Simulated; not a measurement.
# Two states of TiFe₂O₅

```
Ti Fe O
1.0
     1.88203    4.94633    0.00000
     1.88203   -4.94633    0.00000
     0.00000    0.00000  -10.03413
Ti Fe O
2 4 10
Direct
  0.19000 0.81000 0.75000
  0.81000 0.19000 0.25000
  0.13500 0.86500 0.44000
  0.86500 0.13500 0.94000
  0.86500 0.13500 0.56000
  0.13500 0.86500 0.06000
  0.73000 0.27000 0.75000
  0.27000 0.73000 0.25000
  0.04500 0.95500 0.89000
  0.95500 0.04500 0.39000
  0.95500 0.04500 0.11000
  0.04500 0.95500 0.61000
  0.31000 0.69000 0.90500
  0.69000 0.31000 0.40500
  0.69000 0.31000 0.09500
  0.31000 0.69000 0.59500
```

Method: PBE, with U_eff = 4.7 eV on Fe d, U_eff = 5.81 eV on Ti d (all-electron-ortho-atomic projectors); PAW, plane waves to 420 eV, 5×5×2 Γ-centred mesh, fermi-dirac occupations (width 0.0166 eV), atoms fixed.

State A: Fe3 down, Fe4 down, Fe5 up, Fe6 up (collinear spin). State B: Fe3 up, Fe4 down, Fe5 down, Fe6 down (collinear spin).

Task: Compare the two self-consistent states.

Result: State A is lower by 6.0 meV an atom at zero smearing.

```
state  free energy (meV/atom)  largest moment in a small sphere (μB)  net moment (μB/cell)  gap on mesh (eV)  pressure (GPa)  largest force (eV/Å)
    A                     0.0                                   3.76                  0.00              2.42             7.7                  2.05
    B                     6.0                                   3.78                 10.00              1.72             8.0                  2.33
```

Origin: a database entry at a rescaled volume. Caveats: an odd or shifted mesh can miss the band edges, so this level's true gap may be smaller; forces this large suggest misplaced atoms in the database entry; atoms or cell far from equilibrium; gaps of Fe, Co and Ni magnets come out low on these datasets.

Timing: of two timed runs behind this (inputs of 16 atoms), the shorter took 69 s of wall time and the longer 97 s, on 2 threads (processor not recorded). The program was a development build.
